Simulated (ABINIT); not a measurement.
Wanted: the native input for an ABINIT 10.8.3 (patched build) run.

```
Task                                            : single point
Functional                                      : PBE
Potentials or basis                             : JTH PAW PBE v2.0
Cutoff                                          : 517 eV
k mesh                                          : 8 × 8 × 8
Occupations                                     : fermi-dirac, width 0.05 eV
Spin                                            : no spin polarisation
Fine-grid cutoff                                : 1034.03 eV
Exchange and correlation inside the PAW spheres : full angular mesh (pawxcdev 0, this build's default; the released program takes 1)
```

TaRu:

```xyz
2
Lattice="3.1870 0.0000 0.0000 0.0000 3.1870 0.0000 0.0000 0.0000 3.1870" Properties=species:S:1:pos:R:3 pbc="T T T"
Ta    1.5433    1.5920    1.6157
Ru   -0.0075   -0.0529    0.0197
```

The cell isn't the ideal one: atoms moved at random, drawn with an rms of 0.05 Å.

One way to write it, as run:

run.abi

```
# Pseudopotentials
pp_dirpath "./"
pseudos "Ta.GGA_PBE-JTH.xml, Ru.GGA_PBE-JTH.xml"

# Structure
acell 3.187 3.187 3.187 Angstrom
rprim
     1.0000000000     0.0000000000     0.0000000000
     0.0000000000     1.0000000000     0.0000000000
     0.0000000000     0.0000000000     1.0000000000
ntypat 2
znucl 73 44
natom 2
typat 1 2
xred
     0.4842480000     0.4995210000     0.5069700000
    -0.0023460000    -0.0166010000     0.0061690000
chkprim 0
chksymtnons 0
tolsym 1.0e-6

# Plane-wave basis
ecut 517.016339 eV
pawecutdg 38.0

# k points
kptopt 1
ngkpt 8 8 8
nshiftk 1
shiftk 0.0 0.0 0.0

# Exchange and correlation
ixc 11

# Bands and occupations
nband 19
occopt 3
tsmear 0.05 eV

# SCF cycle
nstep 100
tolvrs 1.0e-9

# Output
iomode 3
prtwf 0
prtden 0
prteig 0
prtebands 0
enunit 1
```

Potentials or basis: JTH PAW PBE v2.0.

Command:

```bash
$ abinit run.abi > log 2>&1
```

Results of the run:

* Pressure: -2.5 GPa
* Largest force: 0.264 eV/Å
* Band gap on the k mesh: none (metal or under the smearing width)
* Valence electrons inside the program's atomic spheres: Ta 10.51; Ru 13.74

It took 2.6 min on 1 thread of Arm Neoverse V1, on a shared host, peak memory 0.22 GiB.
